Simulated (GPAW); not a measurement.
# HfN (Fm-3m) in GPAW: notebook, part 2 of 2

GPAW 26.7.0. Earlier steps stand in the parts before.

### 3 Single point, r4SCAN+U, collinear spin, ferromagnetic start (volume scaled by 0.88)

The input, run.py:

```python
from ase.dft.bandgap import bandgap
from ase.io import read, write
from ase.units import GPa
from gpaw import GPAW, PW

atoms = read('POSCAR')
atoms.set_initial_magnetic_moments([0.5, 0.0])

calc = GPAW(mode=PW(800),
            xc='MGGA_X_R4SCAN+MGGA_C_R2SCAN',
            kpts={'size': (10, 10, 10), 'gamma': True},
            occupations={'name': 'fermi-dirac', 'width': 0.05, 'fixmagmom': True},
            setups={'Hf': ':d,2.0'},
            nbands=19,
            convergence={'density': 1e-05, 'energy': 1e-05},
            maxiter=150,
            txt='gpaw.txt')
atoms.calc = calc
energy = atoms.get_potential_energy()
forces = atoms.get_forces()
stress = atoms.get_stress()
calc.write('gs.gpw')
write('result.traj', atoms)
print(f'Energy: {energy:.6f} eV')
print('Forces (eV/A):')
print(forces.round(4))
print('Stress (GPa):', (stress / GPa).round(3))
print('Moments:', calc.get_magnetic_moments().round(3))
print('Fermi levels:', calc.get_fermi_levels().round(4), 'eV')
```

The input, POSCAR:

```
HfN
1.0
    0.0000000000      2.1618886395      2.1618886395
    2.1618886395      0.0000000000      2.1618886395
    2.1618886395      2.1618886395      0.0000000000
Hf N
1 1
Direct
    0.0000000000      0.0000000000      0.0000000000
    0.5000000000      0.5000000000      0.5000000000
```

Potentials or basis: GPAW PAW data sets (gpaw-data 1.2.1), pw.

Run with:

```sh
$ OMP_NUM_THREADS=1 python run.py
```

gpaw.txt:

```text
__  _  _
 | _ |_)|_||  |
 |__||  | ||/\| - 26.7.0

Input parameters:
  mode=PW(ecut=800.0),
  convergence={'density': 1e-05, 'energy': 1e-05},
  kpts=MonkhorstPack(size=(10, 10, 10), gamma=True),
  maxiter=150,
  nbands=19,
  occupations=Occupations(name='fermi-dirac', width=0.05, fixmagmom=True),
  setups={'Hf': ':d,2.0'},
  xc=XC(name='MGGA_X_R4SCAN+MGGA_C_R2SCAN')

Diagonalizing LCAO Hamiltonian
Converting LCAO to pw mode

              N

       Hf

Atoms  # Å, Bohr magnetons
|   | symbol |        x |        y |        z |    initial magnetic moments |
|---|--------|----------|----------|----------|-----------------------------|
| 0 |     Hf | 0.000000 | 0.000000 | 0.000000 | ( 0.0000,  0.0000,  0.5000) |
| 1 |      N | 2.161889 | 2.161889 | 2.161889 | ( 0.0000,  0.0000,  0.0000) |

Unit cell  # Å
| periodic |        x |        y |        z |  lengths |    angles |
|----------|----------|----------|----------|----------|-----------|
|      yes | 0.000000 | 2.161889 | 2.161889 | 3.057372 | 60.000000 |
|      yes | 2.161889 | 0.000000 | 2.161889 | 3.057372 | 60.000000 |
|      yes | 2.161889 | 2.161889 | 0.000000 | 3.057372 | 60.000000 |

Number of symmetries: 48
Symmetry operations  # r_c * U_cc + t_c -> r_c
|    | kind |            matrix            |
|----|------|------------------------------|
|  0 |  σ   |  1, 0, 0,  1, 0,-1,  1,-1, 0 |
|  1 |  C2  |  1, 0, 0,  1,-1, 0,  1, 0,-1 |
|  2 |  E   |  1, 0, 0,  0, 1, 0,  0, 0, 1 |
|  3 |  σ   |  1, 0, 0,  0, 0, 1,  0, 1, 0 |
|  4 |  C4  |  1, 0,-1,  1, 0, 0,  1,-1, 0 |
|  5 |  S6  |  1, 0,-1,  1,-1, 0,  1, 0, 0 |
|  6 |  σ   |  1, 0,-1,  0, 1,-1,  0, 0,-1 |
|  7 |  C3  |  1, 0,-1,  0, 0,-1,  0, 1,-1 |
|  8 |  S6  |  1,-1, 0,  1, 0, 0,  1, 0,-1 |
|  9 |  C4  |  1,-1, 0,  1, 0,-1,  1, 0, 0 |
| 10 |  C3  |  1,-1, 0,  0,-1, 1,  0,-1, 0 |
| 11 |  σ   |  1,-1, 0,  0,-1, 0,  0,-1, 1 |
| 12 |  σ   |  0, 1, 0,  1, 0, 0,  0, 0, 1 |
| 13 |  C4  |  0, 1, 0,  0, 1,-1, -1, 1, 0 |
| 14 |  C3  |  0, 1, 0,  0, 0, 1,  1, 0, 0 |
| 15 |  S6  |  0, 1, 0, -1, 1, 0,  0, 1,-1 |
| 16 |  C2  |  0, 1,-1,  1, 0,-1,  0, 0,-1 |
| 17 |  σ   |  0, 1,-1,  0, 1, 0, -1, 1, 0 |
| 18 |  S4  |  0, 1,-1,  0, 0,-1,  1, 0,-1 |
| 19 |  C4  |  0, 1,-1, -1, 1, 0,  0, 1, 0 |
| 20 |  C3  |  0, 0, 1,  1, 0, 0,  0, 1, 0 |
| 21 |  σ   |  0, 0, 1,  0, 1, 0,  1, 0, 0 |
| 22 |  S6  |  0, 0, 1,  0,-1, 1, -1, 0, 1 |
| 23 |  C4  |  0, 0, 1, -1, 0, 1,  0,-1, 1 |
| 24 |  S4  |  0, 0,-1,  1, 0,-1,  0, 1,-1 |
| 25 |  C3  |  0, 0,-1,  0, 1,-1,  1, 0,-1 |
| 26 |  C2  |  0, 0,-1,  0,-1, 0, -1, 0, 0 |
| 27 |  S6  |  0, 0,-1, -1, 0, 0,  0,-1, 0 |
| 28 |  S4  |  0,-1, 1,  1,-1, 0,  0,-1, 0 |
| 29 |  C4  |  0,-1, 1,  0, 0, 1, -1, 0, 1 |
| 30 |  C2  |  0,-1, 1,  0,-1, 0,  1,-1, 0 |
| 31 |  σ   |  0,-1, 1, -1, 0, 1,  0, 0, 1 |
| 32 |  C3  |  0,-1, 0,  1,-1, 0,  0,-1, 1 |
| 33 |  S6  |  0,-1, 0,  0, 0,-1, -1, 0, 0 |
| 34 |  S4  |  0,-1, 0,  0,-1, 1,  1,-1, 0 |
| 35 |  C2  |  0,-1, 0, -1, 0, 0,  0, 0,-1 |
| 36 |  C2  | -1, 1, 0,  0, 1, 0,  0, 1,-1 |
| 37 |  S6  | -1, 1, 0,  0, 1,-1,  0, 1, 0 |
| 38 |  S4  | -1, 1, 0, -1, 0, 1, -1, 0, 0 |
| 39 |  C3  | -1, 1, 0, -1, 0, 0, -1, 0, 1 |
| 40 |  S6  | -1, 0, 1,  0, 0, 1,  0,-1, 1 |
| 41 |  C2  | -1, 0, 1,  0,-1, 1,  0, 0, 1 |
| 42 |  C3  | -1, 0, 1, -1, 1, 0, -1, 0, 0 |
| 43 |  S4  | -1, 0, 1, -1, 0, 0, -1, 1, 0 |
| 44 |  C2  | -1, 0, 0,  0, 0,-1,  0,-1, 0 |
| 45 |  i   | -1, 0, 0,  0,-1, 0,  0, 0,-1 |
| 46 |  σ   | -1, 0, 0, -1, 1, 0, -1, 0, 1 |
| 47 |  C2  | -1, 0, 0, -1, 0, 1, -1, 1, 0 |

BZ-sampling:
  Number of BZ points: 1000
  Number of IBZ points: 47

  Monkhorst-Pack size: [10, 10, 10]
  Monkhorst-Pack shift: [0.05, 0.05, 0.05]

K-points  # in reciprocal-cell coordinates
|     |                                coordinates |     weight |
|-----|--------------------------------------------|------------|
|   0 | (  0.00000000,   0.00000000,   0.00000000) | 0.00100000 |
|   1 | (  0.10000000,   0.10000000,   0.00000000) | 0.00600000 |
|   2 | (  0.10000000,   0.10000000,   0.10000000) | 0.00800000 |
|   3 | (  0.20000000,   0.10000000,   0.10000000) | 0.01200000 |
|   4 | (  0.20000000,   0.20000000,   0.00000000) | 0.00600000 |
|   5 | (  0.20000000,   0.20000000,   0.10000000) | 0.02400000 |
|   6 | (  0.20000000,   0.20000000,   0.20000000) | 0.00800000 |
|   7 | (  0.30000000,   0.20000000,   0.10000000) | 0.02400000 |
|   8 | (  0.30000000,   0.20000000,   0.20000000) | 0.02400000 |
|   9 | (  0.30000000,   0.30000000,   0.00000000) | 0.00600000 |
| ... |                                            |            |
|  46 | (  0.50000000,   0.50000000,   0.50000000) | 0.00400000 |

Plane wave coefficients: 1056
Cutoff: 800.0 eV

Spin-components: 2 (collinear spins)
Bands:           19
Projectors:      11
Spin-degeneracy: 1
Datatype:        complex128

Density:
  Valence electrons: 17.0
  Components: 2
  Grid points: [20 20 20]
  Charge: 0.0  # |e|

Potential:
  Grid points: [20 20 20]

species:
  Hf:
    name:    Hafnium
    Z:       72.0
    valence: 12
    core:    60
    charge:  0.0  # [|e|]
    Hubbard: {U: 2.0,  # eV
              l: 2,
              scale: True}
    compensation charges:
      type: gauss
      rc: 0.41  # [Å]
      lmax: 2
    cutoffs:
      filter: 2.36  # [Å]
      core: 4.02  # [Å]
    projectors
    | kind |    occ | energy [eV] | rcut [Å] |
    |------|--------|-------------|----------|
    |   5s |  2.000 |     -66.831 |    1.397 |
    |   6s |  2.000 |      -5.097 |    1.397 |
    |   5p |  6.000 |     -35.599 |    1.307 |
    |   6p |  0.000 |      -1.401 |    1.307 |
    |   5d |  2.000 |      -2.699 |    1.334 |
    |    d |        |      24.513 |    1.334 |

    Using partial waves for Hf as LCAO basis

  N:
    name:    Nitrogen
    Z:       7.0
    valence: 5
    core:    2
    charge:  0.0  # [|e|]
    compensation charges:
      type: gauss
      rc: 0.18  # [Å]
      lmax: 2
    cutoffs:
      filter: 1.11  # [Å]
      core: 0.96  # [Å]
    projectors
    | kind |    occ | energy [eV] | rcut [Å] |
    |------|--------|-------------|----------|
    |   2s |  2.000 |     -18.583 |    0.603 |
    |   2p |  3.000 |      -7.089 |    0.529 |
    |    s |        |       8.629 |    0.603 |
    |    p |        |      20.123 |    0.529 |
    |    d |        |       0.000 |    0.577 |

    Using partial waves for N as LCAO basis

Reference energy: -411367.836780  # eV

eigensolver:
  PPCG
  Converge bands: occupied
  niter=2

density mixing:
  MSR1-Mixer
  Pratt-step length: 0.05
  Maximum mixing coefficient: 0.75
  Old densities: 10
  SVD Regularization: 0.005
  Good broyden scale: 1.0
  Trust region scale: 1.0
  Backstep threshold: 4.0
  History deletion threshold: 6.0
  Fourier metric: weight=20.0, sigma=0.015

occupation numbers:
  Fixed magnetic moment: 0.500
  Fermi-Dirac:
    width: 0.0500  # eV

poisson solver:
  ecut: 6400.0  # eV

xc functional:
  name: MGGA_X_R4SCAN+MGGA_C_R2SCAN with 2 nearest neighbor stencil

convergence criteria:
- Maximum integral of absolute [dens]ity change: 1e-05 electrons / valence electron
- Maximum [total energy] change in last 3 cyles: 1e-05 eV / valence electron
- Maximum integral of absolute [eigenst]ate change: 4e-08 eV^2 / valence electron
maximum number of iterations: 150

SCF iterations
|iter     | |      energy | eigst |  dens |  magmom |
|---------|-|-------------|-------|-------|---------|
|iter:   1| |  -53.557998 | +0.17 |       |  +0.4971|
|iter:   2| |  -49.309889 | -1.40 | -0.86 |  +0.4972|
|iter:   3| |  -48.092322 | -1.12 | -0.92 |  +0.4986|
|iter:   4| |  -48.214654 | -2.03 | -1.50 |  +0.4993|
|iter:   5| |  -48.245414 | -2.76 | -1.74 |  +0.5000|
|iter:   6| |  -48.245610 | -4.50 | -2.79 |  +0.5000|
|iter:   7| |  -48.245837 | -4.43 | -3.05 |  +0.5000|
|iter:   8| |  -48.245835 | -6.46 | -3.74 |  +0.5000|
|iter:   9| |  -48.245837c| -6.57 | -4.06 |  +0.5000|
|iter:  10| |  -48.245836c| -8.14c| -4.80 |  +0.5000|
|iter:  11| |  -48.245836c| -7.54c| -5.16c|  +0.5000|

Converged in 11 steps
Energy contributions relative to reference atoms: (reference = -411367.836780)

Energy contributions:
  Kinetic:          60.129069
  Coulomb:         -54.294632
  Zero:             -0.296468
  External:          0.000000
  Xc:              -53.781179
  Entropy:          -0.005252
  Spinorbit:         0.000000
  ----------------------------
  Free energy:     -48.248462
  Extrapolated:    -48.245836

dipole moment: (-15.577785, -15.577785, -15.577785)  # |e|*Ang

Total magnetic moment: (0.000000, 0.000000, 0.500000)

Local magnetic moments
|        x |        y |        z |
|----------|----------|----------|
| 0.000000 | 0.000000 | 0.288603 |  # Hf   0
| 0.000000 | 0.000000 | 0.024840 |  # N    1

Fermi levels: 16.916, 15.563
Eigenvalues  # (at kpt = [0.000, 0.000, 0.000])
| band index |      eig [eV] | occ [0-1] |      eig [eV] | occ [0-1] |
|------------|---------------|-----------|---------------|-----------|
|          0 |       -48.390 |     1.000 |       -48.298 |     1.000 |
|        ... |               |           |               |           |
|          2 |       -15.983 |     1.000 |       -15.809 |     1.000 |
|          3 |       -15.983 |     1.000 |       -15.809 |     1.000 |
|          4 |        -3.487 |     1.000 |        -3.288 |     1.000 |
|          5 |        12.570 |     1.000 |        12.682 |     1.000 |
|          6 |        12.578 |     1.000 |        12.690 |     1.000 |
|          7 |        12.578 |     1.000 |        12.690 |     1.000 |
|          8 |        15.582 |     1.000 |        16.466 |     0.000 |
|          9 |        15.582 |     1.000 |        16.466 |     0.000 |
|         10 |        15.582 |     1.000 |        16.467 |     0.000 |
|         11 |        18.697 |     0.000 |        18.891 |     0.000 |
|         12 |        18.697 |     0.000 |        18.891 |     0.000 |
|         13 |        19.047 |     0.000 |        19.719 |     0.000 |
|         14 |        26.263 |     0.000 |        27.094 |     0.000 |
|         15 |        44.086 |     0.000 |        44.475 |     0.000 |
|         16 |        44.086 |     0.000 |        44.475 |     0.000 |
|        ... |               |           |               |           |
|         18 |        46.392 |     0.000 |        46.820 |     0.000 |

No gap
No difference between direct/indirect transitions

Forces  # eV/Ang
|        x |       y |        z |
|----------|---------|----------|
| -0.00000 | 0.00000 |  0.00000 |  # Hf   0
|  0.00000 | 0.00000 | -0.00000 |  # N    1

Stress tensor  # eV/Ang^3
|         x |         y |         z |
|-----------|-----------|-----------|
| -0.374932 | -0.000000 |  0.000000 |
| -0.000000 | -0.374932 | -0.000000 |
|  0.000000 | -0.000000 | -0.374932 |

# Writing to gs.gpw (mode='')
```

Results:

```
Free energy  : -48.2485 eV
Pressure     : 60.1 GPa
Net moment   : 0.50 μB per cell
Site moments : Hf +0.29; N +0.02 μB
```

Caveat: the gap line of the log is wrong at fixed moment; the PAW data sets were made with another functional, which shifts forces and pressure a little; the total moment is fixed, so each spin has its own Fermi level. The state reached can hang on the start; a lower one may exist.

### 4 Electron localisation function, PBE+U, collinear spin, ferromagnetic start

The input, run.py:

```python
from ase.dft.bandgap import bandgap
from ase.io import read, write
from ase.units import Bohr, GPa
from gpaw import GPAW, PW
from gpaw.elf import elf_from_dft_calculation

atoms = read('HfN.cif')
atoms.set_initial_magnetic_moments([0.5, 0.0])

calc = GPAW(mode=PW(800),
            xc='PBE',
            kpts={'size': (10, 10, 10), 'gamma': True},
            occupations={'name': 'improved-tetrahedron-method'},
            setups={'Hf': ':d,5.0,0'},
            nbands=19,
            convergence={'density': 1e-05, 'energy': 1e-05},
            symmetry={'time_reversal': False},
            maxiter=50,
            txt='gpaw.txt')
atoms.calc = calc
energy = atoms.get_potential_energy()
forces = atoms.get_forces()
stress = atoms.get_stress()
calc.write('gs.gpw')
write('result.traj', atoms)
print(f'Energy: {energy:.6f} eV')
print('Forces (eV/A):')
print(forces.round(4))
print('Stress (GPa):', (stress / GPa).round(3))
print('Moments:', calc.get_magnetic_moments().round(3))
print('Fermi level:', round(calc.get_fermi_level(), 4), 'eV')
print(f'Gap: {bandgap(calc)[0]:.4f} eV, direct: {bandgap(calc, direct=True)[0]:.4f} eV')

# fields on the real-space grid
write('density.cube', atoms, data=calc.get_pseudo_density() * Bohr**3)
write('potential.cube', atoms, data=calc.get_electrostatic_potential())
write('spin.cube', atoms, data=(calc.get_pseudo_density(spin=0) - calc.get_pseudo_density(spin=1)) * Bohr**3)
write('elf.cube', atoms, data=elf_from_dft_calculation(calc).data)
```

The input, HfN.cif:

```cif
data_HfN
_cell_length_a 3.19046580
_cell_length_b 3.19046580
_cell_length_c 3.19046580
_cell_angle_alpha 60.00000000
_cell_angle_beta 60.00000000
_cell_angle_gamma 60.00000000
_space_group_name_H-M_alt 'P1'
_space_group_name_Hall 'P 1'
_space_group_IT_number 1
loop_
_space_group_symop_operation_xyz
'x,y,z'
loop_
_atom_site_label
_atom_site_type_symbol
_atom_site_symmetry_multiplicity
_atom_site_Wyckoff_symbol
_atom_site_fract_x
_atom_site_fract_y
_atom_site_fract_z
_atom_site_occupancy
Hf1 Hf 1 a 0.0000000000 0.0000000000 0.0000000000 1
N1 N 1 a 0.5000000000 0.5000000000 0.5000000000 1
```

Run with:

```sh
$ OMP_NUM_THREADS=1 python run.py
```

It converged, with:

| Quantity | Value |
| --- | --- |
| Free energy | -16.2891 eV |
| Pressure | 22.6 GPa |
| Band gap on the k mesh | none (metal or under the smearing width) |
| Net moment | 0.00 μB per cell |

Levels at points of the mesh, in eV from the Fermi level:
Spin up:
```csv
k point,band 7,band 8,band 9,band 10,band 11,band 12
"(0.00, 0.00, 0.00)",-3.57,-3.57,-0.18,-0.18,-0.18,1.08
"(0.50, 0.50, 0.00)",-4.31,-4.31,-3.88,4.57,5.45,6.06
"(0.50, 0.50, 0.50)",-6.44,-6.44,3.30,3.55,4.08,4.08
```
Spin down:
```tsv
k point	band 7	band 8	band 9	band 10	band 11	band 12
(0.00, 0.00, 0.00)	-3.57	-3.57	-0.18	-0.18	-0.18	1.08
(0.50, 0.50, 0.00)	-4.31	-4.31	-3.88	4.57	5.45	6.06
(0.50, 0.50, 0.50)	-6.44	-6.44	3.30	3.55	4.08	4.08
```

The run has no spin-orbit coupling, so splittings on Hf are missing. The state reached can hang on the start; a lower one may exist.

### 5 Overview

```tsv
task	level	potentials or basis	spin	U	fixed moment (μB)	cell	smearing	maxiter	band path	band points	spin axis theta (degrees)	spin axis phi (degrees)	other keys	pressure (GPa)	moment (μB)
band structure	BP86+D3	PAW data sets generated in the run's folder for this functional, pw	SOC, no magnetisation	-	-	volume scaled by 0.92	fermi-dirac 0.05 eV	150	GXWKGLUWLK,UX	80	90	45	-	22.6	-
single point	r4SCAN+U	GPAW PAW data sets (gpaw-data 1.2.1), pw	collinear, ferromagnetic start	Hf d U = 2 eV	0.5	volume scaled by 0.88	fermi-dirac 0.05 eV	150	-	-	-	-	-	60.1	0.50
electron localisation function	PBE+U	GPAW PAW data sets (gpaw-data 1.2.1), pw	collinear, ferromagnetic start	Hf d U = 5 eV	-	as given	improved-tetrahedron-method	50	-	-	-	-	several, not listed	22.6	0.00
```

Alike in all rows: k mesh 10 × 10 × 10; cutoff (eV) 800.

Caveats: spin-orbit coupling was added after a scalar SCF, so levels and gaps hold it while energy, forces, pressure and moments don't (some runs); this program's spin-orbit splittings come out too wide for heavy elements (some runs); pairwise dispersion overbinds metals, which lowers pressure and volume (some runs); the PAW data sets were made with another functional, which shifts forces and pressure a little (some runs); the total moment is fixed, so each spin has its own Fermi level (some runs).

Absolute energies hang on the potentials; compare differences alone.
